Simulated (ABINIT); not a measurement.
Crystal: KIO3.

```
I K O
1.0
     3.16980    1.83008    2.64140
    -3.16980    1.83008    2.64140
     0.00000   -3.66017    2.64140
I K O
1 1 3
Direct
  0.50000 0.50000 0.50000
  0.00930 0.00930 0.00930
  0.10720 0.54420 0.54420
  0.54420 0.54420 0.10720
  0.54420 0.10720 0.54420
```

```yaml
Program: ABINIT 10.8.3 (patched build)
Task: single point
Functional: PBE
Potentials_or_basis: JTH PAW PBE v2.0
Cutoff: 626 eV
k_mesh: 6 × 6 × 6
Occupations: fermi-dirac, width 0.05 eV
Spin: no spin polarisation
```

On this cell: pressure 12.3 GPa; largest force 5.178 eV/Å; band gap on the k mesh 2.92 eV, direct.

The same run follows on a disturbed copy (atoms moved at random, drawn with an rms of 0.05 Å):

```xyz
5
Lattice="3.1698 1.8301 2.6414 -3.1698 1.8301 2.6414 0.0000 -3.6602 2.6414" Properties=species:S:1:pos:R:3 pbc="T T T"
I     0.0160    0.0176    3.9563
K     0.0159   -0.0200    0.0882
O    -1.4127   -0.8391    3.1465
O     0.0407    1.6042    3.1369
O     1.3860   -0.7490    3.1742
```

**Question.** What does the disturbed cell give?

**Answer.** The energy moves by +6.9 meV/atom; pressure 11.8 GPa; largest force 5.891 eV/Å; band gap on the k mesh 2.77 eV, direct.

Forces on the atoms (eV/Å):
```
I   -2.931 -0.425  5.093
K   -0.006  0.033 -0.116
O   -1.137 -0.580 -0.726
O   -0.124  3.467 -1.795
O    4.198 -2.494 -2.455
```

Stress tensor (GPa, compression positive):
```
13.22 -4.30 -3.94
-4.30 14.32 -0.66
-3.94 -0.66  7.86
```

Caveats: spin-orbit coupling is left out, which moves the levels of the heavy elements; the atomic spheres overlap; forces of over 1 eV/Å show positions far from the minimum, so gaps and moduli don't describe the material at rest (some runs).

A k mesh can miss the band edges.

Of two timed runs behind this (PBE single point; inputs of 5 atoms), the shorter took 76 s of wall time and the longer 4.7 min, on one thread of Arm Neoverse V2. Launch command: `abinit run.abi > log 2>&1`. The hosts were shared with other jobs, which can slow a run.
